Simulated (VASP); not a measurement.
Set up this calculation in VASP 6.6.1, as an ASE script.

```yaml
Task: single point
Functional: PBEsol
Potentials_or_basis: VASP PAW PBE potentials, release 64 (K_sv, S)
Cutoff: 520 eV
k_mesh: 4 × 4 × 5
Occupations: gaussian, width 0.1 eV
Spin: no spin polarisation
Further_INCAR_settings: ALGO = Fast; EDIFF = 1.00e-07
```

The structure of KS lies in KS.cif:

```cif
data_KS
_cell_length_a 8.51254370
_cell_length_b 8.51254370
_cell_length_c 5.84614012
_cell_angle_alpha 90.00000000
_cell_angle_beta 90.00000000
_cell_angle_gamma 120.00000000
_space_group_name_H-M_alt 'P1'
_space_group_name_Hall 'P 1'
_space_group_IT_number 1
loop_
_space_group_symop_operation_xyz
'x,y,z'
loop_
_atom_site_label
_atom_site_type_symbol
_atom_site_symmetry_multiplicity
_atom_site_Wyckoff_symbol
_atom_site_fract_x
_atom_site_fract_y
_atom_site_fract_z
_atom_site_occupancy
K1 K 1 a 0.3071432500 0.0000000000 0.0000000000 1
K2 K 1 a 0.6928567500 0.6928567500 0.0000000000 1
K3 K 1 a 0.0000000000 0.3071432500 0.0000000000 1
K4 K 1 a 0.6421359200 0.0000000000 0.5000000000 1
K5 K 1 a 0.3578640800 0.3578640800 0.5000000000 1
K6 K 1 a 0.0000000000 0.6421359200 0.5000000000 1
S1 S 1 a 0.0000000000 0.0000000000 0.3190238900 1
S2 S 1 a 0.0000000000 0.0000000000 0.6809761100 1
S3 S 1 a 0.3333333333 0.6666666667 0.1822392100 1
S4 S 1 a 0.3333333333 0.6666666667 0.8177607900 1
S5 S 1 a 0.6666666667 0.3333333333 0.8177607900 1
S6 S 1 a 0.6666666667 0.3333333333 0.1822392100 1
```

The cell comes from a database or a generator and needn't be the stable form of this composition.

One way to write it, as run:

run.py

```python
from ase.calculators.vasp import Vasp
from ase.dft.bandgap import bandgap
from ase.io import read

atoms = read('KS.cif')
calc = Vasp(
    directory='calc',
    xc='pbesol',
    pp='PBE',
    setups='recommended',
    prec='Accurate',
    encut=520,
    ediff=1e-07,
    ismear=0,
    sigma=0.1,
    lreal=False,
    lasph=True,
    nelm=80,
    algo='Fast',
    isif=2,
    lwave=False,
    lcharg=True,
    lelf=True,
    lvhar=True,
    kpts=[4, 4, 5],
    gamma=True,
)
atoms.calc = calc

print('energy (eV):', atoms.get_potential_energy())
print('free energy (eV):', atoms.get_potential_energy(force_consistent=True))
print('forces (eV/A):')
print(atoms.get_forces())
print('stress (eV/A^3, Voigt):', atoms.get_stress())
print('Fermi level (eV):', calc.get_fermi_level())
gap, top, bottom = bandgap(calc)
print('band gap (eV):', gap, 'from (spin, k, band)', top, 'to', bottom)
```

Potentials or basis: VASP PAW PBE potentials, release 64 (K_sv, S).

The run is started by

```sh
$ python run.py
```

It gave:

The pressure is -0.6 GPa, the largest force is 0.048 eV/Å and the band gap on the k mesh is 1.61 eV, indirect (least direct gap 1.93 eV).

Caveat: the PAW data sets were made with another functional, which shifts forces and pressure a little; an odd mesh through Γ misses points on the zone boundary, where band edges often lie.

Run time: 14 min on 1 thread of Intel(R) Xeon(R) Platinum 8259CL CPU @ 2.50GHz (Skylake/Cascade Lake), with other jobs on the host, peak memory 0.55 GiB.
